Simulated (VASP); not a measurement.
RbMnF3 under changes of volume

One of the cells (15.467 Å³/atom); the others are scaled copies at fixed shape and fractional positions:

```xyz
5
Lattice="4.2605 0.0000 0.0000 0.0000 4.2605 0.0000 0.0000 0.0000 4.2605" Properties=species:S:1:pos:R:3 pbc="T T T"
Rb    0.0000    0.0000    0.0000
Mn    2.1303    2.1303    2.1303
F     0.0000    2.1303    2.1303
F     2.1303    2.1303    0.0000
F     2.1303    0.0000    2.1303
```

The cell is a database's computed one.

| Property | Result |
| --- | --- |
| Program | VASP 6.6.1 |
| Functional | PBE |
| Potentials or basis | VASP PAW PBE potentials, release 64 (Rb_sv, Mn_pv, F) |
| Cutoff | 520 eV |
| k mesh | 6 × 6 × 6 |
| Occupations | fermi-dirac, width 0.05 eV |
| Spin | collinear spin, ferromagnetic start |
| Starting moments | [0.0, 4.0, 0.0, 0.0, 0.0] μB |

| volume (Å³/atom) | energy over the lowest point (meV/atom) | pressure (GPa) | gap on the mesh (eV) |
| --- | --- | --- | --- |
| 14.254 | 43.57 | 8.8 | 1.34 |
| 14.557 | ? | ? | ? |
| 14.861 | 16.79 | 4.9 | 1.54 |
| 15.467 | 3.09 | 1.8 | 1.62 |
| 15.771 | 0.38 | 0.5 | 1.64 |
| 16.074 | 0.00 | -0.6 | 1.67 |

What does the run at 14.557 Å³/atom give?

Energy over the lowest point 28.34 meV/atom; pressure 6.7 GPa; gap on the mesh 1.44 eV.

Worked out: A Birch-Murnaghan fit of order 3 (a polynomial in V^(-2/3)) to the other rows has its minimum at 15.97 Å³/atom with B0 = V·E''(V) = 62 GPa and B' = 4.5. It gives 28.39 meV/atom at 14.557 Å³/atom, against the run's 28.34, and -dE/dV = 7.0 GPa, against 6.7. A parabola through the other rows of the gap, of slope 4.32 eV per unit of ln V there, gives 1.45 eV, against the run's 1.44.

Energies are extrapolated to zero smearing.

Caveats: a cell with one magnetic atom can't hold antiferromagnetic order, which such compounds often take.

A mesh can miss the band edges. Spin-orbit coupling on Rb is left out.

Cost: 6 timed runs behind this (PBE equation of state; inputs of 5 atoms) took 76 to 86 s of wall time each (median 81 s), on one MPI rank of Intel Xeon Platinum 8259CL (Skylake/Cascade Lake). Launch command: `mpirun -np 1 vasp_std > vasp.out`. The hosts were shared with other jobs.
